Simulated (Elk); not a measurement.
# BaZrO3 in Elk: the effect of functional

The system is BaZrO3.

```
Ba Zr O
1.0
     4.19134    0.00000    0.00000
     0.00000    4.19134    0.00000
     0.00000    0.00000    4.19134
Ba Zr O
1 1 3
Cartesian
  0.0000 0.0000 0.0000
  2.0957 2.0957 2.0957
  2.0957 2.0957 0.0000
  2.0957 0.0000 2.0957
  0.0000 2.0957 2.0957
```

Alike in all runs:

```yaml
Program: Elk 11.2.3 (patched build)
Task: band structure
Potentials_or_basis: APW+lo
rgkmax: 8
k_mesh: 6 × 6 × 6
Occupations: fermi-dirac, width 0.05 eV
Spin: no spin polarisation
```

| functional | gap on the mesh (eV) |
| --- | --- |
| PBEsol | 3.15 |
| LDA | 3.12 |
| TB-mBJ | ? |

What does the run with functional TB-mBJ give?

gap on the mesh 4.12 eV.

Caveats: spin-orbit coupling is left out, which moves the levels of the heavy elements; some core charge leaks from the spheres; this is a model potential without an energy functional, so only levels have meaning (some runs).

Time and hardware: 3 timed runs behind this (inputs of 5 atoms) took 65 s to 5.7 min of wall time each, on 8 threads of Intel Xeon at 2.5 GHz (Skylake/Cascade Lake). The hosts were shared, so the times are rough.
